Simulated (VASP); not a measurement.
# Ti3Sn under changes of volume

One of the cells (18.415 Å³/atom); the others are scaled copies at fixed shape and fractional positions:

```
Sn Ti
1.0
     0.00000    3.32709    3.32709
     3.32709    0.00000    3.32709
     3.32709    3.32709    0.00000
Sn Ti
1 3
Direct
  0.50000 0.50000 0.50000
  0.00000 0.00000 0.00000
  0.25000 0.25000 0.25000
  0.75000 0.75000 0.75000
```

Measurements of this composition are mostly on another form, of space group No. 194.

* Program: VASP 6.6.1
* Functional: PBEsol
* Potentials or basis: VASP PAW PBE potentials, release 64 (Sn_d, Ti_sv)
* Cutoff: 520 eV
* k mesh: 7 × 7 × 7
* Occupations: fermi-dirac, width 0.05 eV
* Spin: no spin polarisation

| volume (Å³/atom) | energy over the lowest point (meV/atom) | pressure (GPa) |
| --- | --- | --- |
| 16.970 | 1.50 | 2.0 |
| 17.331 | 0.00 | -0.7 |
| 17.693 | 4.22 | -3.1 |
| 18.415 | ? | ? |
| 18.776 | 45.81 | -9.0 |
| 19.137 | 67.75 | -10.5 |

Problem. What does the run at 18.415 Å³/atom give?

Solution. Energy over the lowest point 27.62 meV/atom; pressure -7.2 GPa.

Worked out: A Birch-Murnaghan fit of order 3 (a polynomial in V^(-2/3)) to the other rows has its minimum at 17.24 Å³/atom with B0 = V·E''(V) = 124 GPa and B' = 4.1. It gives 27.62 meV/atom at 18.415 Å³/atom, against the run's 27.62, and -dE/dV = -7.2 GPa, against -7.2.

Energies are extrapolated to zero smearing.

Caveats: the PAW data sets were made with another functional, which shifts forces and pressure a little.

Timing: 6 timed runs behind this (PBEsol equation of state; inputs of 4 atoms) needed 34 to 41 s of wall time each (median 38 s), on one MPI rank of Intel Xeon Platinum 8488C (Sapphire Rapids). Launch command: `mpirun -np 1 vasp_std > vasp.out`. The hosts were shared with other jobs, which can slow a run.
